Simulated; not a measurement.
# NaCuTe: one cell, many SCF starts

Aim: see which self-consistent states NaCuTe reaches from different starts at one fixed geometry, and which of them is lowest. NaCuTe is taken in its deposited structure (space group P4/nmm), 6 atoms in the cell. Source: COD entry 7221371, which need not be the ambient phase.

Computed with an electronic-structure code (DFT PBE, PAW, plane waves, scalar-relativistic, unless a step's input says otherwise).

### 1 The structure to begin with

The structure is tetragonal, space group P4/nmm (No. 129). The conventional cell has a = 4.380 Å, b = 4.380 Å, c = 7.110 Å, α = 90.00°, β = 90.00°, γ = 90.00°. Cu (site symmetry -4m2) has 4 Te at 2.70 Å and 4 Cu at 3.10 Å as nearest neighbours. Na (site symmetry 4mm) has 5 Te at 3.15 to 3.20 Å and 4 Cu at 3.23 Å as nearest neighbours. Around Te (site symmetry 4mm) lie 4 Cu at 2.70 Å and 5 Na at 3.15 to 3.20 Å.

As a file:

```
CELL_PARAMETERS angstrom
4.38000 0.00000 0.00000
0.00000 4.38000 0.00000
0.00000 0.00000 7.11000
ATOMIC_POSITIONS crystal
Cu 0.00000 0.00000 0.50000
Cu 0.50000 0.50000 0.50000
Na 0.50000 0.00000 0.16600
Na 0.00000 0.50000 0.83400
Te 0.50000 0.00000 0.72300
Te 0.00000 0.50000 0.27700
```

In tables a label like Te6 counts atoms in the order of input.yaml; a structure file may count by element.

Planned first: parallel moments, plain SCF; opposed moments +-, plain SCF; no spin polarisation; spin on, no moments given (the program may seed its own), plain SCF. Further starts follow from what these give.

A plain SCF has the search for lower states switched off and ends at the first converged state. 

Moments by site are taken inside atomic spheres; the rest lies between them.

### 2 Parallel moments, plain SCF

input.yaml reads:

```yaml
crystal:
  lattice:
    - [4.38, 0.0, 0.0]
    - [0.0, 4.38, 0.0]
    - [0.0, 0.0, 7.11]
  atoms:
    - { symbol: Cu, position: [0.0, 0.0, 0.5], spin: 1.0 }
    - { symbol: Cu, position: [0.5, 0.5, 0.5], spin: 1.0 }
    - { symbol: Na, position: [0.5, 0.0, 0.166] }
    - { symbol: Na, position: [0.0, 0.5, 0.834] }
    - { symbol: Te, position: [0.5, 0.0, 0.723] }
    - { symbol: Te, position: [0.0, 0.5, 0.277] }
magnetization:
  spin_polarized: true
hamiltonian:
  xc: pbe
  pseudopotentials: { kind: paw }
basis:
  ecutwfc: 420
kpoints:
  mp_grid: { grid: [5, 5, 3] }
scf:
  occupations: { method: fermi_dirac, width: 0.02 }
  lower_state_search: "off"
output:
  forces: true
  stress: true
```

Log, cut to the lines that bear on the results:

```text
[...]
Pseudopotentials: kind: paw
Pseudopotential: Cu, paw, valence charge 19, recommended cutoff 420 eV (normal), Cu.paw
Pseudopotential: Na, paw, valence charge 9, recommended cutoff 420 eV (normal), Na.paw
Pseudopotential: Te, paw, valence charge 16, recommended cutoff 420 eV (normal), Te.paw
Functional definition: PBE
[...]
Crystal: 6 atoms, lattice volume = 136.401 Å³
Basis set: ecut = 420 eV, 2679 PW (Γ), exchange–correlation on 60×60×96 points (8 copies of the dense FFT grid, shifted against one another)
Bands: 54, of which v1, the nominal top of the filled ones, is band 44 counted from 1 (43 counted from 0)
Symmetry: 16 space group operations
Space group: P4/nmm (ITA 129), of the structure as read, at distance tolerance 5.1e-5 Å
Magnetic group: BNS 129.411 (UNI 1071), of the structure as read, at distance tolerance 5.1e-5 Å
k-points: 12 of 75
[...]
Starting moments: Σ|m| = 2 μB on 2 of 6 sites
[...]
SCF iter   1: F=—  HF=-30186.669638 eV  |F-HF|=—  |Δ(HF+E_count)|=         —  Δρ=7.53e-2 (↑7.53e-2 ↓3.34e-2)  dr2=4.62e0  dr2_m=3.17e0  M=0.027 μB ∫|m|=0.480 μB  β_m=0.30  ethr=3.10e-3  ⟨swp⟩=7.0  Hψ=4924  notcnv=0
[...]
spin=Collinear: Resta preconditioning applied to the charge; magnetization (m = ρ↑ − ρ↓) channel mixes plain (no charge-response kernel on spin).
[...]
spin-set hold released at iteration 8 (site moments contracting): the magnetisation degrees of freedom join the quasi-Newton model from the next iteration; the mixer history was flushed
[...]
SCF iter  17: F=-30185.915345 eV  HF=-30185.915345 eV  |F-HF|=2.55e-11  |Δ(HF+E_count)|=   2.22e-9  Δρ=4.00e-7 (↑4.00e-7 ↓2.10e-7)  dr2=1.49e-10  dr2_m=8.60e-11  M=-0.000 μB ∫|m|=0.000 μB  ethr=7.31e-12  ⟨swp⟩=1.1  Hψ=3021  notcnv=0
WARN: the starting moments were not kept: the SCF closed with an absolute magnetisation of 1.9e-5 μB, where they sum to 2 μB in size (2 sites). That is at most 0.1 of that sum. Measured as dr2_m measures the in/out step, that magnetisation stands 4.1e-11 eV from none, at or under the [...]
SCF converged after 17 iterations
Magnetization: -0.0000 μB (44.0000 up, 44.0000 down)
Absolute magnetization: 0.0000 μB (∫|ρ↑−ρ↓|, with the PAW one-centre terms)
Spin contamination: 0.0000 ħ² per cell (⟨S²⟩ above its minimum at these occupations)
Per-site moments (μB) at R_I (Å): [(-4.093535299792707e-7, 1.1152771418323635), (-4.093535300008069e-7, 1.1152771418323635), (2.133295908641534e-7, 1.2992636250000003), (2.1332959098626395e-7, 1.2992636250000005), (-1.6498747455136686e-6, 1.1152771418323635), (-1.6498747453508271e-6, [...]
Free energy (F): -30185.915345 eV
[...]
E sigma→0 (E₀):  -30185.915345 eV
Fermi energy:    8.983764 eV
[...]
--- Forces (eV/Å), atoms counted from 1 ---
  atom   1  Cu     0.00000000     0.00000000    -0.00000000
  atom   2  Cu     0.00000000     0.00000000    -0.00000000
  atom   3  Na     0.00000000     0.00000000     0.11324655
  atom   4  Na     0.00000000     0.00000000    -0.11324655
  atom   5  Te    -0.00000000     0.00000000    -0.00346583
  atom   6  Te    -0.00000000     0.00000000     0.00346583
[...]
--- Stress (GPa, compression-positive) ---
        0.508423       0.000000       0.000000
        0.000000       0.508423       0.000000
        0.000000       0.000000       0.698477
  P = ⅓ Tr σ = 0.5718 GPa (5.718 kbar)
```

It took 7.9 s on 2 threads of an Arm CPU, shared host; peak memory 0.49 GiB.

End: non-magnetic, a gap of 0.62 eV on the k-mesh.

### 3 Opposed moments +-, plain SCF

Changes to input.yaml since step 2:

```diff
@@ -7,3 +7,3 @@
     - { symbol: Cu, position: [0.0, 0.0, 0.5], spin: 1.0 }
-    - { symbol: Cu, position: [0.5, 0.5, 0.5], spin: 1.0 }
+    - { symbol: Cu, position: [0.5, 0.5, 0.5], spin: -1.0 }
     - { symbol: Na, position: [0.5, 0.0, 0.166] }
```

Log, cut to the lines that bear on the results:

```text
[... 13 lines as in an earlier run ...]
Symmetry: 8 space group operations
Space group: P-4m2 (ITA 115), of the structure as read, at distance tolerance 5.1e-5 Å
Magnetic group: BNS 129.418 (UNI 1078), of the structure as read, at distance tolerance 5.1e-5 Å
k-points: 12 of 75 (time reversal used)
[... 8 lines as in an earlier run ...]
Starting moments: Σ|m| = 2 μB on 2 of 6 sites
Starting magnetic order: antiferromagnet; an inversion exchanges its spin sublattices: spin-degenerate at every k-point
[... 2 lines as in an earlier run ...]
SCF iter   1: F=—  HF=-30186.680266 eV  |F-HF|=—  |Δ(HF+E_count)|=         —  Δρ=5.72e-2 (↑5.72e-2 ↓5.72e-2)  dr2=4.67e0  dr2_m=3.01e0  M=-0.000 μB ∫|m|=0.373 μB  β_m=0.30  ethr=3.10e-3  ⟨swp⟩=6.7  Hψ=4871  notcnv=0
[...]
[... 1 line as in an earlier run ...]
[...]
spin-set hold released at iteration 8 (site moments contracting): the magnetisation degrees of freedom join the quasi-Newton model from the next iteration; the mixer history was flushed
[...]
SCF iter  18: F=-30185.915345 eV  HF=-30185.915345 eV  |F-HF|=3.64e-11  |Δ(HF+E_count)|=   1.18e-9  Δρ=1.79e-7 (↑1.79e-7 ↓1.60e-7)  dr2=3.13e-11  dr2_m=2.97e-11  M=0.000 μB ∫|m|=0.000 μB  ethr=4.79e-12  ⟨swp⟩=1.0  Hψ=2990  notcnv=0
WARN: the starting moments were not kept: the SCF closed with an absolute magnetisation of 1.1e-5 μB, where they sum to 2 μB in size (2 sites). That is at most 0.1 of that sum. Measured as dr2_m measures the in/out step, that magnetisation stands 1.3e-11 eV from none, at or under the [...]
SCF converged after 18 iterations
Magnetization: 0.0000 μB (44.0000 up, 44.0000 down)
Absolute magnetization: 0.0000 μB (∫|ρ↑−ρ↓|, with the PAW one-centre terms)
Spin contamination: 0.0000 ħ² per cell (⟨S²⟩ above its minimum at these occupations)
Per-site moments (μB) at R_I (Å): [(-6.312214205902729e-8, 1.1152771418323635), (6.146702142660313e-8, 1.1152771418323635), (2.050861710930059e-10, 1.2992636250000003), (2.0508604191072722e-10, 1.2992636250000005), (-6.537341447181337e-10, 1.1152771418323635), (-6.537343311566436e-10, [...]
Free energy (F): -30185.915345 eV
[...]
E sigma→0 (E₀):  -30185.915345 eV
Fermi energy:    8.983764 eV
[... 28 lines left out: energy terms, forces, stress ...]
```

Wall time 13 s (2 threads of an Arm CPU, shared host); peak memory 0.46 GiB.

This is the state of step 2 again (non-magnetic), after 18 iterations.

### 4 No spin polarisation

Changes to input.yaml since step 3:

```diff
@@ -6,4 +6,4 @@
   atoms:
-    - { symbol: Cu, position: [0.0, 0.0, 0.5], spin: 1.0 }
-    - { symbol: Cu, position: [0.5, 0.5, 0.5], spin: -1.0 }
+    - { symbol: Cu, position: [0.0, 0.0, 0.5] }
+    - { symbol: Cu, position: [0.5, 0.5, 0.5] }
     - { symbol: Na, position: [0.5, 0.0, 0.166] }
@@ -12,4 +12,2 @@
     - { symbol: Te, position: [0.0, 0.5, 0.277] }
-magnetization:
-  spin_polarized: true
 hamiltonian:
```

Log, cut to the lines that bear on the results:

```text
[... 12 lines as in an earlier run ...]
Bands: 50, of which v1, the nominal top of the filled ones, is band 44 counted from 1 (43 counted from 0)
[... 10 lines as in an earlier run ...]
[...]
[... 2 lines as in an earlier run ...]
SCF iter   1: F=—  HF=-30185.916430 eV  |F-HF|=—  |Δ(HF+E_count)|=         —  Δρ=2.13e-3  dr2=6.67e-3  ethr=1.77e-3  ⟨swp⟩=7.2  Hψ=2331  notcnv=0
[...]
SCF iter   8: F=-30185.915345 eV  HF=-30185.915345 eV  |F-HF|=1.81e-9  |Δ(HF+E_count)|=   8.56e-9  Δρ=4.89e-6  dr2=2.29e-8  ethr=1.14e-10  ⟨swp⟩=4.4  Hψ=2153  notcnv=0
[...]
SCF converged after 8 iterations
Free energy (F): -30185.915345 eV
[...]
E sigma→0 (E₀):  -30185.915345 eV
Fermi energy:    8.983740 eV
[... 28 lines left out: energy terms, forces, stress ...]
```

It took 2.1 s on 2 threads of an Arm CPU, shared host; peak memory 0.43 GiB.

This is the state of step 2 again (non-magnetic), after 8 iterations.

### 5 Spin on, no moments given (the program may seed its own), plain SCF

Changes to input.yaml since step 4:

```diff
@@ -25 +25,3 @@
   stress: true
+magnetization:
+  spin_polarized: true
```

Log, cut to the lines that bear on the results:

```text
[... 12 lines as in an earlier run ...]
Bands: 53, of which v1, the nominal top of the filled ones, is band 44 counted from 1 (43 counted from 0)
[... 10 lines as in an earlier run ...]
[...]
[... 2 lines as in an earlier run ...]
SCF iter   1: F=—  HF=-30188.678669 eV  |F-HF|=—  |Δ(HF+E_count)|=         —  Δρ=5.65e-2 (↑5.65e-2 ↓5.65e-2)  dr2=1.93e1  dr2_m=0.00e0  M=0.000 μB ∫|m|=0.000 μB  β_m=0.30  ethr=3.10e-3  ⟨swp⟩=6.8  Hψ=2361  notcnv=0
[...]
[... 1 line as in an earlier run ...]
[...]
SCF iter  15: F=-30185.915345 eV  HF=-30185.915345 eV  |F-HF|=1.88e-8  |Δ(HF+E_count)|=   1.11e-7  Δρ=3.41e-6 (↑3.41e-6 ↓3.41e-6)  dr2=4.93e-8  dr2_m=0.00e0  M=0.000 μB ∫|m|=0.000 μB  ethr=1.14e-10  ⟨swp⟩=2.2  Hψ=2267  notcnv=0
[...]
SCF converged after 15 iterations
Magnetization: 0.0000 μB (44.0000 up, 44.0000 down)
Absolute magnetization: 0.0000 μB (∫|ρ↑−ρ↓|)
Spin contamination: 0.0000 ħ² per cell (⟨S²⟩ above its minimum at these occupations)
Per-site moments (μB) at R_I (Å): [(0.0, 1.1152771418323635), (0.0, 1.1152771418323635), (0.0, 1.2992636250000003), (0.0, 1.2992636250000005), (0.0, 1.1152771418323635), (0.0, 1.1152771418323635)]
Free energy (F): -30185.915345 eV
[...]
E sigma→0 (E₀):  -30185.915345 eV
Fermi energy:    8.983774 eV
[... 28 lines left out: energy terms, forces, stress ...]
```

It took 4.1 s on 2 threads of an Arm CPU, shared host; peak memory 0.48 GiB.

This is the state of step 2 again (non-magnetic), after 15 iterations.

### 6 Parallel moments scaled by 0.03, plain SCF

Changes to input.yaml since step 5:

```diff
@@ -6,4 +6,4 @@
   atoms:
-    - { symbol: Cu, position: [0.0, 0.0, 0.5] }
-    - { symbol: Cu, position: [0.5, 0.5, 0.5] }
+    - { symbol: Cu, position: [0.0, 0.0, 0.5], spin: 0.03 }
+    - { symbol: Cu, position: [0.5, 0.5, 0.5], spin: 0.03 }
     - { symbol: Na, position: [0.5, 0.0, 0.166] }
@@ -12,2 +12,4 @@
     - { symbol: Te, position: [0.0, 0.5, 0.277] }
+magnetization:
+  spin_polarized: true
 hamiltonian:
@@ -25,3 +27 @@
   stress: true
-magnetization:
-  spin_polarized: true
```

Log, cut to the lines that bear on the results:

```text
[... 25 lines as in an earlier run ...]
Starting moments: Σ|m| = 0.06 μB on 2 of 6 sites
[... 2 lines as in an earlier run ...]
SCF iter   1: F=—  HF=-30187.067924 eV  |F-HF|=—  |Δ(HF+E_count)|=         —  Δρ=2.98e-2 (↑2.98e-2 ↓2.76e-2)  dr2=4.45e0  dr2_m=2.63e-3  M=0.005 μB ∫|m|=0.015 μB  β_m=0.30  ethr=3.10e-3  ⟨swp⟩=6.9  Hψ=4660  notcnv=0
[...]
spin=Collinear: Kerker preconditioning applied to the charge; magnetization (m = ρ↑ − ρ↓) channel mixes plain (no charge-response kernel on spin).
[...]
[... 1 line as in an earlier run ...]
[...]
spin-set hold released at iteration 8 (site moments contracting): the magnetisation degrees of freedom join the quasi-Newton model from the next iteration; the mixer history was flushed
[...]
SCF iter  16: F=-30185.915345 eV  HF=-30185.915345 eV  |F-HF|=5.46e-11  |Δ(HF+E_count)|=  7.24e-10  Δρ=1.74e-7 (↑1.51e-7 ↓1.74e-7)  dr2=1.69e-10  dr2_m=3.96e-12  M=0.000 μB ∫|m|=0.000 μB  ethr=4.82e-12  ⟨swp⟩=1.0  Hψ=3440  notcnv=0
WARN: the starting moments were not kept: the SCF closed with an absolute magnetisation of 3.0e-6 μB, where they sum to 0.06 μB in size (2 sites). That is at most 0.1 of that sum. Measured as dr2_m measures the in/out step, that magnetisation stands 1.4e-12 eV from none, at or under the [...]
SCF converged after 16 iterations
Magnetization: 0.0000 μB (44.0000 up, 44.0000 down)
Absolute magnetization: 0.0000 μB (∫|ρ↑−ρ↓|, with the PAW one-centre terms)
Spin contamination: 0.0000 ħ² per cell (⟨S²⟩ above its minimum at these occupations)
Per-site moments (μB) at R_I (Å): [(-1.2710034040723185e-7, 1.1152771418323635), (-1.27100340594624e-7, 1.1152771418323635), (3.5973757307537996e-8, 1.2992636250000003), (3.597375723682146e-8, 1.2992636250000005), (-2.407443704284406e-7, 1.1152771418323635), (-2.4074437049420655e-7, [...]
Free energy (F): -30185.915345 eV
[...]
E sigma→0 (E₀):  -30185.915345 eV
Fermi energy:    8.983769 eV
[... 28 lines left out: energy terms, forces, stress ...]
```

It took 7.4 s on 2 threads of an Arm CPU, shared host; peak memory 0.48 GiB.

Nothing new: the 16 iterations lead to the state found in step 2 (non-magnetic).

### 7 Moments ++ scaled by 0.5, plain SCF

Changes to input.yaml since step 6:

```diff
@@ -6,4 +6,4 @@
   atoms:
-    - { symbol: Cu, position: [0.0, 0.0, 0.5], spin: 0.03 }
-    - { symbol: Cu, position: [0.5, 0.5, 0.5], spin: 0.03 }
+    - { symbol: Cu, position: [0.0, 0.0, 0.5], spin: 0.5 }
+    - { symbol: Cu, position: [0.5, 0.5, 0.5], spin: 0.5 }
     - { symbol: Na, position: [0.5, 0.0, 0.166] }
```

Log, cut to the lines that bear on the results:

```text
[... 25 lines as in an earlier run ...]
Starting moments: Σ|m| = 1 μB on 2 of 6 sites
[... 2 lines as in an earlier run ...]
SCF iter   1: F=—  HF=-30186.969823 eV  |F-HF|=—  |Δ(HF+E_count)|=         —  Δρ=5.06e-2 (↑5.06e-2 ↓1.88e-2)  dr2=4.49e0  dr2_m=7.82e-1  M=0.027 μB ∫|m|=0.237 μB  β_m=0.30  ethr=3.10e-3  ⟨swp⟩=7.0  Hψ=4917  notcnv=0
[... 2 lines as in an earlier run ...]
[...]
spin-set hold released at iteration 8 (site moments contracting): the magnetisation degrees of freedom join the quasi-Newton model from the next iteration; the mixer history was flushed
[...]
SCF iter  17: F=-30185.915345 eV  HF=-30185.915345 eV  |F-HF|=6.55e-11  |Δ(HF+E_count)|=   1.49e-9  Δρ=4.14e-7 (↑4.14e-7 ↓1.55e-7)  dr2=1.98e-10  dr2_m=6.19e-11  M=-0.000 μB ∫|m|=0.000 μB  ethr=4.32e-12  ⟨swp⟩=1.2  Hψ=3181  notcnv=0
WARN: the starting moments were not kept: the SCF closed with an absolute magnetisation of 1.3e-5 μB, where they sum to 1 μB in size (2 sites). That is at most 0.1 of that sum. Measured as dr2_m measures the in/out step, that magnetisation stands 2.1e-11 eV from none, at or under the [...]
SCF converged after 17 iterations
Magnetization: -0.0000 μB (44.0000 up, 44.0000 down)
Absolute magnetization: 0.0000 μB (∫|ρ↑−ρ↓|, with the PAW one-centre terms)
Spin contamination: 0.0000 ħ² per cell (⟨S²⟩ above its minimum at these occupations)
Per-site moments (μB) at R_I (Å): [(-4.0735352363811706e-7, 1.1152771418323635), (-4.0735352362304157e-7, 1.1152771418323635), (1.494607405103967e-7, 1.2992636250000003), (1.4946074048506067e-7, 1.2992636250000005), (-1.0589682511352907e-6, 1.1152771418323635), (-1.058968251070991e-6, [...]
Free energy (F): -30185.915345 eV
[...]
E sigma→0 (E₀):  -30185.915345 eV
Fermi energy:    8.983765 eV
[... 28 lines left out: energy terms, forces, stress ...]
```

Run time: 7.9 s. Hardware: 2 threads of an Arm CPU, shared host; peak memory 0.49 GiB.

The run ends in the same state as step 2 (non-magnetic); it took 17 iterations.

### 8 A moment on one site alone, plain SCF

Changes to input.yaml since step 7:

```diff
@@ -6,4 +6,4 @@
   atoms:
-    - { symbol: Cu, position: [0.0, 0.0, 0.5], spin: 0.5 }
-    - { symbol: Cu, position: [0.5, 0.5, 0.5], spin: 0.5 }
+    - { symbol: Cu, position: [0.0, 0.0, 0.5] }
+    - { symbol: Cu, position: [0.5, 0.5, 0.5], spin: 1.0 }
     - { symbol: Na, position: [0.5, 0.0, 0.166] }
```

Log, cut to the lines that bear on the results:

```text
[... 15 lines as in an earlier run ...]
Magnetic group: BNS 115.283 (UNI 943), of the structure as read, at distance tolerance 5.1e-5 Å
[... 9 lines as in an earlier run ...]
Starting moments: Σ|m| = 1 μB on 1 of 6 sites
[... 2 lines as in an earlier run ...]
SCF iter   1: F=—  HF=-30186.872812 eV  |F-HF|=—  |Δ(HF+E_count)|=         —  Δρ=5.67e-2 (↑5.67e-2 ↓3.04e-2)  dr2=4.55e0  dr2_m=1.53e0  M=0.027 μB ∫|m|=0.252 μB  β_m=0.30  ethr=3.10e-3  ⟨swp⟩=6.9  Hψ=4892  notcnv=0
[... 2 lines as in an earlier run ...]
[...]
spin-set hold released at iteration 8 (site moments contracting): the magnetisation degrees of freedom join the quasi-Newton model from the next iteration; the mixer history was flushed
[...]
SCF iter  18: F=-30185.915345 eV  HF=-30185.915345 eV  |F-HF|=2.55e-11  |Δ(HF+E_count)|=   2.16e-9  Δρ=2.39e-7 (↑2.39e-7 ↓1.67e-7)  dr2=5.34e-11  dr2_m=3.67e-11  M=-0.000 μB ∫|m|=0.000 μB  ethr=4.22e-12  ⟨swp⟩=1.0  Hψ=2998  notcnv=0
WARN: the starting moments were not kept: the SCF closed with an absolute magnetisation of 1.1e-5 μB, where they sum to 1 μB in size (1 site). That is at most 0.1 of that sum. Measured as dr2_m measures the in/out step, that magnetisation stands 1.7e-11 eV from none, at or under the [...]
SCF converged after 18 iterations
Magnetization: -0.0000 μB (44.0000 up, 44.0000 down)
Absolute magnetization: 0.0000 μB (∫|ρ↑−ρ↓|, with the PAW one-centre terms)
Spin contamination: 0.0000 ħ² per cell (⟨S²⟩ above its minimum at these occupations)
Per-site moments (μB) at R_I (Å): [(-2.1163461390919376e-7, 1.1152771418323635), (-2.378923738461546e-7, 1.1152771418323635), (1.0710362094802857e-7, 1.2992636250000003), (1.071036211602697e-7, 1.2992636250000005), (-8.006173136762028e-7, 1.1152771418323635), (-8.006173135890188e-7, [...]
Free energy (F): -30185.915345 eV
[...]
E sigma→0 (E₀):  -30185.915345 eV
Fermi energy:    8.983765 eV
[... 28 lines left out: energy terms, forces, stress ...]
```

Run time: 13 s. Hardware: 2 threads of an Arm CPU, shared host; peak memory 0.46 GiB.

Nothing new: the 18 iterations lead to the state found in step 2 (non-magnetic).

### 9 Comparing the starts

```
step  iterations  state  moments of Cu1 Cu2 (μB)  total (μB)  gap (eV)  pressure (GPa)  above lowest (meV/atom)
   2          17      1                0.00 0.00        0.00      0.62             0.6                      0.0
   3          18      1                0.00 0.00        0.00      0.62             0.6                      0.0
   4           8      1                0.00 0.00        0.00      0.62             0.6                      0.0
   5          15      1                0.00 0.00        0.00      0.62             0.6                      0.0
   6          16      1                0.00 0.00        0.00      0.62             0.6                      0.0
   7          17      1                0.00 0.00        0.00      0.62             0.6                      0.0
   8          18      1                0.00 0.00        0.00      0.62             0.6                      0.0
```

States are numbered from the lowest. Starts by step: 2 parallel moments, plain SCF; 3 opposed moments +-, plain SCF; 4 no spin polarisation; 5 spin on, no moments given (the program may seed its own), plain SCF; 6 parallel moments scaled by 0.03, plain SCF; 7 moments ++ scaled by 0.5, plain SCF; 8 a moment on one site alone, plain SCF.

The 7 runs of this session took 56 s in all, from 2.1 s to 13 s each.

Decimal logarithm of the largest residual (eV) by iteration, counted through all cycles of a run:

```
iteration  step 2  step 3  step 4  step 5  step 6  step 7  step 8
        1     0.7     0.7    -2.2     1.3     0.6     0.7     0.7
        2     0.3     0.3    -2.4     0.3     0.1     0.0     0.0
        3     0.0     0.0    -2.9     0.1    -0.1    -0.2    -0.2
        4    -0.2    -0.2    -3.8     0.3    -1.4    -0.8    -0.5
        5    -0.5    -0.5    -4.7    -0.3    -1.5    -1.1    -0.8
        6    -0.8    -0.8    -5.7    -0.9    -1.8    -1.4    -1.1
        7    -1.0    -1.0    -6.6    -1.2    -3.0    -1.6    -1.3
        9    -1.6    -1.5       -    -2.1    -3.4    -2.2    -1.8
       10    -3.1    -3.1       -    -3.4    -3.0    -3.0    -3.0
       12    -4.9    -4.9       -    -4.7    -4.9    -5.0    -5.0
       13    -5.2    -5.2       -    -5.3    -5.7    -5.1    -5.1
       15    -7.4    -5.8       -    -7.3    -8.4    -7.0    -6.6
       16    -8.2    -7.6       -       -    -9.8    -8.4    -7.5
       18       -   -10.5       -       -       -       -   -10.3
```

### 10 Summary of results

| quantity | value |
| --- | --- |
| distinct states | 1 from 7 converged runs |
| lowest state from plain starts | non-magnetic |
| total moment | 0.00 μB per cell |
| gap on the k-mesh | 0.62 eV |
| pressure | 0.6 GPa |
| largest force | 0.113 eV/Å |

What this shows: 7 runs converged, all to one state. Spin polarisation gains nothing here: every starting moment dies out. These are lowest states among those tried, not proven ground states.
